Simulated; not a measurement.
## HfSeS: course of a relaxation

All numbers below come from DFT PBE, scalar-relativistic, plane waves, PAW. (420 eV cutoff, 9×9×4 k-mesh, Gaussian smearing of 0.02 eV, no spin polarisation)

What was changed: biaxial strain in the a-b plane, c and atoms relaxed: +2.0 %.

Spin–orbit coupling is left out, which can shift energies with elements as heavy as these.

Input:

```yaml
crystal:
  lattice:
    - [3.7851318642, 0.0, 0.0]
    - [-1.8925659321, 3.278020351, 0.0]
    - [0.0, 0.0, 6.7967930263]
  atoms:
    - { symbol: Hf, position: [0.6666666667, 0.3333333333, 0.9885323798] }
    - { symbol: Se, position: [0.0, 0.0, 0.2251473838] }
    - { symbol: S, position: [0.3333333333, 0.6666666667, 0.7863202364] }
basis:
  ecutwfc: 420
kpoints:
  mp_grid: { grid: [9, 9, 4] }
hamiltonian:
  xc: pbe
scf:
  occupations: { method: gaussian, width: 0.02 }
output:
  forces: true
  stress: true
  eigenvalues: true
relax:
  adjacent_minimum: "off"
  f_tol: 0.008
  max_steps: 40
  cell: { stress_tol: 0.015, fix: [a, b, gamma] }
```

F is the free energy. Steps run on the plane waves of an earlier cell, but the last one, and at times one on the way, on a freshly chosen basis, so a repeated geometry can differ a little in energy. The held parts of the cell keep their stress, so P needn't end at zero.

Steps:

```
step F − F(1) (eV) largest force component (eV/Å) V (Å³/atom) P (GPa)
   1         0.0000                           0.186       28.111    -2.18
   2         0.0050                           0.320       28.142    -0.41
   3        -0.0027                           0.021       28.148    -1.55
   4        -0.0027                           0.004       28.233    -1.54
   5        -0.0028                           0.001       28.399    -1.54
   6        -0.0028                           0.001       28.520    -1.54
   7        -0.0027                           0.001       28.691    -1.53
   8        -0.0027                           0.000       28.711    -1.53
   9        -0.0029                           0.000       28.711    -1.53
```

Relaxed structure:

```
CELL_PARAMETERS angstrom
3.78513 0.00000 0.00000
-1.89257 3.27802 0.00000
0.00000 0.00000 6.94193
ATOMIC_POSITIONS crystal
Hf 0.66667 0.33333 0.98830
Se 0.00000 0.00000 0.21844
S 0.33333 0.66667 0.79326
```

Symmetry: P3m1, No. 156, trigonal system. The conventional cell has a = 3.785 Å, b = 3.785 Å, c = 6.942 Å, α = 90.00°, β = 90.00°, γ = 120.00°. Hf (site symmetry 3m) is surrounded by 3 S at 2.57 Å and 3 Se at 2.71 Å. Se (site symmetry 3m) has 3 Hf at 2.71 Å as nearest neighbours. S (site symmetry 3m) is surrounded by 3 Hf at 2.57 Å.

The run converged. The run took about 50 core-seconds.